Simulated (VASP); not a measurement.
# Ta2C (P-3m1) in VASP: a series of runs

The runs below take Ta2C through equation of state, with PBE, PBEsol.

All numbers are computed with VASP 6.6.1; they aren't measurements. Logs are shortened: lines on timing, memory, paths and dates and some standing lists are left out, and cuts for length are marked.

## Step 1: The structure

The structure is trigonal, space group P-3m1 (No. 164). Conventional cell: a = 3.106 Å, b = 3.106 Å, c = 4.946 Å, α = 90.00°, β = 90.00°, γ = 120.00°. Ta (site symmetry 3m) is surrounded by 3 C at 2.18 Å. C (site symmetry -3m) has 6 Ta at 2.18 Å as nearest neighbours.

## Step 2: Equation of state, PBE, 12.95 Å³/atom (volume scaled by 0.94)

Contents of INCAR:

```
SYSTEM = Ta2C
PREC = Accurate
ENCUT = 520
EDIFF = 1E-7
ISMEAR = -1
SIGMA = 0.05
LREAL = .False.
LASPH = .True.
NELM = 80
ALGO = Normal
ISIF = 2
LWAVE = .False.
LCHARG = .False.
GGA = PE
NBANDS = 20
```

Contents of KPOINTS:

```
regular mesh
0
Gamma
  10 10 6
  0 0 0
```

Contents of POSCAR:

```
Ta2C
1.0
    3.0424964951      0.0000000000      0.0000000000
   -1.5212482475      2.6348792556      0.0000000000
    0.0000000000      0.0000000000      4.8454247282
Ta C
2 1
Direct
    0.6666666667      0.3333333333      0.7479900000
    0.3333333333      0.6666666667      0.2520100000
    0.0000000000      0.0000000000      0.0000000000
```

Potentials or basis: VASP PAW PBE potentials, release 64 (Ta_pv, C).

On the command line:

```
> cat potpaw_PBE.64/Ta_pv/POTCAR potpaw_PBE.64/C/POTCAR > POTCAR
> mpirun -np 1 vasp_std > vasp.out
```

OUTCAR:

```text
SYSTEM = Ta2C
   PREC = Accurate
   ENCUT = 520
   EDIFF = 1E-7
   ISMEAR = -1
   LREAL = .False.
   LASPH = .True.
   NELM = 80
   ISIF = 2
   GGA = PE

 ion  position               nearest neighbor table
   1  0.667  0.333  0.748-   3 2.14   3 2.14   3 2.14   2 2.98   2 2.98   2 2.98   2 3.01   2 3.01
                             2 3.01
   2  0.333  0.667  0.252-   3 2.14   3 2.14   3 2.14   1 2.98   1 2.98   1 2.98   1 3.01   1 3.01
                             1 3.01
   3  0.000  0.000  0.000-   1 2.14   2 2.14   2 2.14   1 2.14   1 2.14   2 2.14

  LATTYP: Found a hexagonal cell.
 ALAT       =     3.0424964951
 C/A-ratio  =     1.5925818603

  Lattice vectors:

 A1 = (   3.0424964951,   0.0000000000,   0.0000000000)
 A2 = (  -1.5212482475,   2.6348792556,   0.0000000000)
 A3 = (   0.0000000000,   0.0000000000,   4.8454247282)

Analysis of symmetry for initial positions (statically):
=====================================================================
 Subroutine PRICEL returns:
 Original cell was already a primitive cell.

 Routine SETGRP: Setting up the symmetry group for a
 hexagonal supercell.

 Subroutine GETGRP returns: Found 12 space group operations
 (whereof 12 operations were pure point group operations)
 out of a pool of 24 trial point group operations.

The static configuration has the point symmetry D_3d.

Analysis of symmetry for dynamics (positions and initial velocities):
=====================================================================
 Subroutine PRICEL returns:
 Original cell was already a primitive cell.

 Routine SETGRP: Setting up the symmetry group for a
 hexagonal supercell.

 Subroutine GETGRP returns: Found 12 space group operations
 (whereof 12 operations were pure point group operations)
 out of a pool of 24 trial point group operations.

The dynamic configuration has the point symmetry D_3d.

 Subroutine INISYM returns: Found 12 space group operations
 (whereof 12 operations are pure point group operations),
 and found     1 'primitive' translations

----------------------------------------------------------------------------------------

                                     Primitive cell

  volume of cell :      38.8439

  direct lattice vectors                    reciprocal lattice vectors
     3.042496495  0.000000000  0.000000000     0.328677453  0.189762016  0.000000000
    -1.521248247  2.634879256  0.000000000     0.000000000  0.379524032  0.000000000
     0.000000000  0.000000000  4.845424728     0.000000000  0.000000000  0.206380257

  length of vectors
     3.042496495  3.042496495  4.845424728     0.379524032  0.379524032  0.206380257

  position of ions in fractional coordinates (direct lattice)
     0.666666667  0.333333333  0.747990000
     0.333333333  0.666666667  0.252010000
     0.000000000  0.000000000  0.000000000

  ion indices of the primitive-cell ions
   primitive index   ion index
                 1           1
                 2           2
                 3           3

----------------------------------------------------------------------------------------

 KPOINTS: regular mesh

Automatic generation of k-mesh.
 Grid dimensions read from file:
 generate k-points for:   10   10    6

 Generating k-lattice:

  Cartesian coordinates                     Fractional coordinates (reciprocal lattice)
     0.032867745  0.018976202  0.000000000     0.100000000  0.000000000  0.000000000
     0.000000000  0.037952403  0.000000000     0.000000000  0.100000000  0.000000000
     0.000000000  0.000000000  0.034396709     0.000000000  0.000000000  0.166666667

  Length of vectors
     0.037952403  0.037952403  0.034396709

  Shift w.r.t. Gamma in fractional coordinates (k-lattice)
     0.000000000  0.000000000  0.000000000

 Subroutine IBZKPT returns following result:
 ===========================================

 Found     72 irreducible k-points:

 Following reciprocal coordinates:
            Coordinates               Weight
  0.000000  0.000000  0.000000      1.000000
  0.100000  0.000000  0.000000      6.000000
  0.200000  0.000000  0.000000      6.000000
  0.300000  0.000000  0.000000      6.000000
  0.400000  0.000000  0.000000      6.000000
  0.500000  0.000000  0.000000      3.000000
[... 42 lines left out ...]
 -0.100000  0.300000  0.333333     12.000000
  0.300000  0.100000  0.333333     12.000000
 [... further k-points ...]
   k-points           NKPTS =     72   k-points in BZ     NKDIM =     72   number of bands    NBANDS=     20
   number of dos      NEDOS =    301   number of ions     NIONS =      3
   total plane-waves  NPLWV =  20736
   dimension x,y,z NGX =    24 NGY =   24 NGZ =   36
   dimension x,y,z NGXF=    48 NGYF=   48 NGZF=   72
   ions per type =               2   1
   NGX,Y,Z   is equivalent  to a cutoff of  13.11, 13.11, 12.35 a.u.
   NGXF,Y,Z  is equivalent  to a cutoff of  26.23, 26.23, 24.70 a.u.
 SYSTEM =  Ta2C
   PREC   = accura    normal or accurate (medium, high low for compatibility)
   ISTART =      0    job   : 0-new  1-cont  2-samecut
   ICHARG =      2    charge: 1-file 2-atom 10-const
   ISPIN  =      1    spin polarized calculation?
   LNONCOLLINEAR =      F non collinear calculations
   LSORBIT =      F    spin-orbit coupling
   LASPH  =      T    aspherical Exc in radial PAW
   ENCUT  =  520.0 eV  38.22 Ry    6.18 a.u.   5.66  5.66  9.01*2*pi/ulx,y,z
   NELM   =     80;   NELMIN=  2; NELMDL= -5     # of ELM steps
   EDIFF  = 0.1E-06   stopping-criterion for ELM
   LREAL  =      F    real-space projection
   EDIFFG = 0.1E-05   stopping-criterion for IOM
   NSW    =      0    number of steps for IOM
   IBRION =     -1    ionic relax: 0-MD 1-quasi-New 2-CG
   NFREE  =      0    steps in history (QN), initial steepest desc. (CG)
   ISIF   =      2    stress and relaxation
   ISYM   =      2    0-nonsym 1-usesym 2-fastsym
   POTIM  = 0.5000    time-step for ionic-motion
   TEBEG  =    0.0;   TEEND  =   0.0 temperature during run
   PSTRESS=    0.0 pullay stress
   NELECT =      26.0000    total number of electrons
   NUPDOWN=      -1.0000    fix difference up-down
   EMIN   =  10.00;   EMAX   =-10.00  energy-range for DOS
   EFERMI =   0.00;   METHOD = LEGACY
   ISMEAR =    -1;   SIGMA  =   0.05  broadening in eV -4-tet -1-fermi 0-gaus
   EFERMI_NEDOS =   21; number of points for ismear=-14 and -15
   IALGO  =     38    algorithm
   IMIX   =      4    mixing-type and parameters
     AMIX     =   0.40;   BMIX     =  1.00
     AMIX_MAG =   1.60;   BMIX_MAG =  1.00
  volume/ion in A,a.u.               =      12.95        87.38
  Fermi-wavevector in a.u.,A,eV,Ry     =   1.432051  2.706183 27.902409  2.050769
  Thomas-Fermi vector in A             =   2.551720
   LORBIT       =      0    0 simple, 1 ext, 2 COOP (PROOUT), +10 PAW based schemes
   GGA     = PE    functional components
   LHFCALC =     F    Hartree Fock is set to
   AEXX    =    0.0000 exact exchange contribution
   IVDW    =     0    specifies the selected vdW correction
   LEPSILON=     F    determine dielectric tensor
   LRPA    =     F    only Hartree local field effects (RPA)
 non-spin polarized calculation
  energy-cutoff  :      520.00
  volume of cell :       38.84
 maximum number of plane-waves:      1087
 NGX is ok and might be reduce to    24
   NGX = 11   NGY = 11   NGZ = 19

 number of electron      26.0000002 magnetization

 Free energy of the ion-electron system (eV)
  ---------------------------------------------------
  ext. energy  EPLUGINS =         0.00000000
  ---------------------------------------------------
  free energy    TOTEN  =       -34.44228969 eV

  energy without entropy =      -34.43543250  energy(sigma->0) =      -34.43886110

 E-fermi :   7.1057     XC(G=0): -13.0874

 val. band max:        7.0863898927   @ k =   0.0000   0.1000   0.3333
 cond. band min:       7.1438102985   @ k =  -0.1000   0.3000   0.3333
 fundamental gap:      0.0574204057
 Fermi energy:         7.1056898083

 k-point     1 :       0.0000    0.0000    0.0000
  band No.  band energies     occupation
      1     -27.7173      2.00000
      2     -26.8569      2.00000
      3     -26.8569      2.00000
      4     -26.7227      2.00000
      5     -26.7227      2.00000
      6     -26.6362      2.00000
[... 12 lines left out ...]
     19      10.1253      0.00000
     20      14.9578      0.00000

 k-point     2 :       0.1000    0.0000    0.0000
  band No.  band energies     occupation
      1     -27.6842      2.00000
      2     -26.9310      2.00000
      3     -26.8828      2.00000
      4     -26.7948      2.00000
      5     -26.7294      2.00000
      6     -26.6486      2.00000
[... 12 lines left out ...]
     19      11.2319      0.00000
     20      15.2829      0.00000

 k-point     3 :       0.2000    0.0000    0.0000
  band No.  band energies     occupation
      1     -27.5921      2.00000
      2     -27.1232      2.00000
      3     -26.9759      2.00000
      4     -26.9456      2.00000
      5     -26.7514      2.00000
      6     -26.6878      2.00000
[... 12 lines left out ...]
     19      12.9780      0.00000
     20      14.9814      0.00000

 k-point     4 :       0.3000    0.0000    0.0000
  band No.  band energies     occupation
      1     -27.4666      2.00000
      2     -27.3511      2.00000
      3     -27.1864      2.00000
      4     -27.0176      2.00000
      5     -26.7833      2.00000
      6     -26.7546      2.00000
[... 797 lines left out ...]
 k-point    39 :       0.0000    0.1000    0.3333
  band No.  band energies     occupation
      1     -27.4587      2.00000
      2     -26.9702      2.00000
      3     -26.8850      2.00000
      4     -26.8391      2.00000
      5     -26.7743      2.00000
      6     -26.7738      2.00000
[... 12 lines left out ...]
     19      12.4185      0.00000
     20      13.3115      0.00000

 k-point    40 :       0.2000    0.0000    0.3333
  band No.  band energies     occupation
      1     -27.4420      2.00000
      2     -27.1557      2.00000
      3     -27.0043      2.00000
      4     -26.9048      2.00000
      5     -26.7935      2.00000
      6     -26.7932      2.00000
[... 12 lines left out ...]
     19      12.8926      0.00000
     20      14.0959      0.00000

 [... further k-points ...]

------------------------ aborting loop because EDIFF is reached ----------------------------------------

  FORCE on cell =-STRESS in cart. coord.  units (eV):
  Direction    XX          YY          ZZ          XY          YZ          ZX
  --------------------------------------------------------------------------------------
  -------------------------------------------------------------------------------------
  Total        6.0836675      6.0836675      6.0310455      0.0000000      0.0000000      0.0000000
  in kB      250.9304688    250.9304688    248.7599904      0.0000000      0.0000000      0.0000000
  external PRESSURE =     250.2069760 kB  Pullay stress =       0.0000000 kB

 VOLUME and BASIS-vectors are now :
 -----------------------------------------------------------------------------
  energy-cutoff  :      520.00
  volume of cell :       38.84
      direct lattice vectors                 reciprocal lattice vectors
     3.042496495  0.000000000  0.000000000     0.328677453  0.189762016  0.000000000
    -1.521248247  2.634879256  0.000000000     0.000000000  0.379524032  0.000000000
     0.000000000  0.000000000  4.845424728     0.000000000  0.000000000  0.206380257

 POSITION                                       TOTAL-FORCE (eV/Angst)
 -----------------------------------------------------------------------------------
      1.52125      0.87829      3.62433        -0.000000     -0.000000     -0.842241
     -0.00000      1.75659      1.22110         0.000000      0.000000      0.842241
      0.00000      0.00000      0.00000        -0.000000      0.000000      0.000000
 -----------------------------------------------------------------------------------
    total drift:                               -0.000000      0.000000     -0.000000

  FREE ENERGIE OF THE ION-ELECTRON SYSTEM (eV)
  ---------------------------------------------------
  free  energy   TOTEN  =       -34.4422896937 eV

  energy  without entropy=      -34.4354325000  energy(sigma->0) =      -34.43886110
```

Run time: 39 s. Hardware: 1 thread of Intel Xeon Platinum 8488C (Sapphire Rapids), shared host; peak memory 0.18 GiB.

Results:

- Free energy: -34.4423 eV
- Pressure: 25.0 GPa
- Largest force: 0.842 eV/Å
- Band gap on the k mesh: none (metal or under the smearing width)

## Step 3: Equation of state, PBE, 13.22 Å³/atom (volume scaled by 0.96)

Contents of INCAR:

```
PREC = Accurate
ENCUT = 520
EDIFF = 1E-7
ISMEAR = -1
SIGMA = 0.05
LREAL = False
LASPH = True
NELM = 60
ALGO = Normal
ISIF = 2
LWAVE = False
LCHARG = False
GGA = PE
NBANDS = 20
```

Contents of KPOINTS:

```
regular mesh
0
Gamma
  10 10 6
```

Contents of POSCAR:

```
Ta2C
1.0
    3.0639232327      0.0000000000      0.0000000000
   -1.5319616163      2.6534353547      0.0000000000
    0.0000000000      0.0000000000      4.8795485618
Ta C
2 1
Direct
    0.6666666667      0.3333333333      0.7479900000
    0.3333333333      0.6666666667      0.2520100000
    0.0000000000      0.0000000000      0.0000000000
```

Potentials or basis: VASP PAW PBE potentials, release 64 (Ta_pv, C).

On the command line:

```
> cat potpaw_PBE.64/Ta_pv/POTCAR potpaw_PBE.64/C/POTCAR > POTCAR
> mpirun -np 1 vasp_std > vasp.out
```

Wall time 34 s (1 thread of Intel Xeon Platinum 8488C (Sapphire Rapids), shared host); peak memory 0.18 GiB.

The run converged. Its results:

```yaml
Free_energy: -34.5518 eV
Pressure: 17.4 GPa
Largest_force: 0.623 eV/Å
Band_gap_on_the_k_mesh: none (metal or under the smearing width)
```

## Step 4: Equation of state, PBE, 13.50 Å³/atom (volume scaled by 0.98)

Contents of INCAR:

```
ALGO = Normal ; EDIFF = 1E-7
ENCUT = 520 ; GGA = PE
ISIF = 2 ; ISMEAR = -1
LASPH = True ; LCHARG = False
LREAL = False ; LWAVE = False
NBANDS = 20 ; NELM = 60
PREC = Accurate ; SIGMA = 0.05
```

Contents of KPOINTS:

```
k-points
0
Gamma
  10 10 6
```

Contents of POSCAR:

```
Ta2C
1.0
    3.0850544055      0.0000000000      0.0000000000
   -1.5425272027      2.6717354872      0.0000000000
    0.0000000000      0.0000000000      4.9132016843
Ta C
2 1
Direct
    0.6666666667      0.3333333333      0.7479900000
    0.3333333333      0.6666666667      0.2520100000
    0.0000000000      0.0000000000      0.0000000000
```

On the command line:

```
> cat potpaw_PBE.64/Ta_pv/POTCAR potpaw_PBE.64/C/POTCAR > POTCAR
> mpirun -np 1 vasp_std > vasp.out
```

Run time: 35 s. Hardware: 1 thread of Intel Xeon Platinum 8488C (Sapphire Rapids), shared host; peak memory 0.19 GiB.

It converged, with:

```
Free energy            : -34.6241 eV
Pressure               : 10.6 GPa
Largest force          : 0.421 eV/Å
Band gap on the k mesh : none (metal or under the smearing width)
```

## Step 5: Equation of state, PBE, 14.05 Å³/atom (volume scaled by 1.02)

Contents of INCAR:

```
  PREC = Accurate
  ENCUT = 520
  EDIFF = 1E-7
  ISMEAR = -1
  SIGMA = 0.05
  LREAL = F
  LASPH = T
  NELM = 100
  ALGO = Normal
  ISIF = 2
  LWAVE = F
  LCHARG = F
  GGA = PE
  NBANDS = 20
```

Contents of KPOINTS:

```
Automatic mesh
0
Gamma
  10 10 6
```

Contents of POSCAR:

```
Ta2C
1.0
    3.1264694736      0.0000000000      0.0000000000
   -1.5632347368      2.7076019883      0.0000000000
    0.0000000000      0.0000000000      4.9791585706
Ta C
2 1
Direct
    0.6666666667      0.3333333333      0.7479900000
    0.3333333333      0.6666666667      0.2520100000
    0.0000000000      0.0000000000      0.0000000000
```

On the command line:

```
> cat potpaw_PBE.64/Ta_pv/POTCAR potpaw_PBE.64/C/POTCAR > POTCAR
> mpirun -np 1 vasp_std > vasp.out
```

Wall time 38 s (1 thread of Intel Xeon Platinum 8488C (Sapphire Rapids), shared host); peak memory 0.19 GiB.

Results (log left out):

| Quantity | Value |
| --- | --- |
| Free energy | -34.6715 eV |
| Pressure | -1.1 GPa |
| Largest force | 0.063 eV/Å |
| Band gap on the k mesh | none (metal or under the smearing width) |

## Step 6: Equation of state, PBE, 14.33 Å³/atom (volume scaled by 1.04)

Contents of INCAR:

```
ALGO = Normal
EDIFF = 1E-7
ENCUT = 520
GGA = PE
ISIF = 2
ISMEAR = -1
LASPH = T
LCHARG = F
LREAL = F
LWAVE = F
NBANDS = 20
NELM = 100
PREC = Accurate
SIGMA = 0.05
```

Contents of KPOINTS:

```
k-points
0
Gamma
  10 10 6
```

Contents of POSCAR:

```
Ta2C
1.0
    3.1467717923      0.0000000000      0.0000000000
   -1.5733858962      2.7251843121      0.0000000000
    0.0000000000      0.0000000000      5.0114916751
Ta C
2 1
Direct
    0.6666666667      0.3333333333      0.7479900000
    0.3333333333      0.6666666667      0.2520100000
    0.0000000000      0.0000000000      0.0000000000
```

Potentials or basis: VASP PAW PBE potentials, release 64 (Ta_pv, C).

On the command line:

```
> cat potpaw_PBE.64/Ta_pv/POTCAR potpaw_PBE.64/C/POTCAR > POTCAR
> mpirun -np 1 vasp_std > vasp.out
```

Wall time 34 s (1 thread of Intel Xeon Platinum 8488C (Sapphire Rapids), shared host); peak memory 0.2 GiB.

The run converged. Its results:

* Free energy: -34.6528 eV
* Pressure: -6.2 GPa
* Largest force: 0.095 eV/Å
* Band gap on the k mesh: none (metal or under the smearing width)

## Step 7: Equation of state, PBE, 14.60 Å³/atom (volume scaled by 1.06)

INCAR: that of step 6 with these lines changed.

```diff
@@ -11,3 +11,3 @@
 NBANDS = 20
-NELM = 100
+NELM = 80
 PREC = Accurate
```

KPOINTS is that of step 6.

Contents of POSCAR:

```
Ta2C
1.0
    3.1668154652      0.0000000000      0.0000000000
   -1.5834077326      2.7425426419      0.0000000000
    0.0000000000      0.0000000000      5.0434128648
Ta C
2 1
Direct
    0.6666666667      0.3333333333      0.7479900000
    0.3333333333      0.6666666667      0.2520100000
    0.0000000000      0.0000000000      0.0000000000
```

On the command line:

```
> cat potpaw_PBE.64/Ta_pv/POTCAR potpaw_PBE.64/C/POTCAR > POTCAR
> mpirun -np 1 vasp_std > vasp.out
```

It took 36 s on 1 thread of Intel Xeon Platinum 8488C (Sapphire Rapids), shared host; peak memory 0.2 GiB.

The run converged. Its results:

```yaml
Free_energy: -34.6094 eV
Pressure: -10.7 GPa
Largest_force: 0.242 eV/Å
Band_gap_on_the_k_mesh: none (metal or under the smearing width)
```

## Step 8: Equation of state, PBE

Potentials or basis: VASP PAW PBE potentials, release 64 (Ta_pv, C).

This step only gathers the single runs of the series.

What came out:

```yaml
Equilibrium_volume: 13.99 Å³/atom
Bulk_modulus_at_fixed_shape_and_positions: 274 GPa
Pressure_derivative_of_the_bulk_modulus: 4.2
```

Energy against volume, from the lowest point:
| volume (Å³/atom) | energy (meV/atom) |
| --- | --- |
| 12.948 | 76.41 |
| 13.223 | 39.91 |
| 13.499 | 15.80 |
| 13.774 | 2.85 |
| 14.050 | 0.00 |
| 14.325 | 6.25 |
| 14.601 | 20.72 |

Caveat: the cell was scaled at fixed shape and fractional positions, which overstates the stiffness of a crystal with free parameters, most of all of layers and chains. The run has no spin-orbit coupling, so splittings on Ta are missing.

(Part 1 of 2 ends here.)
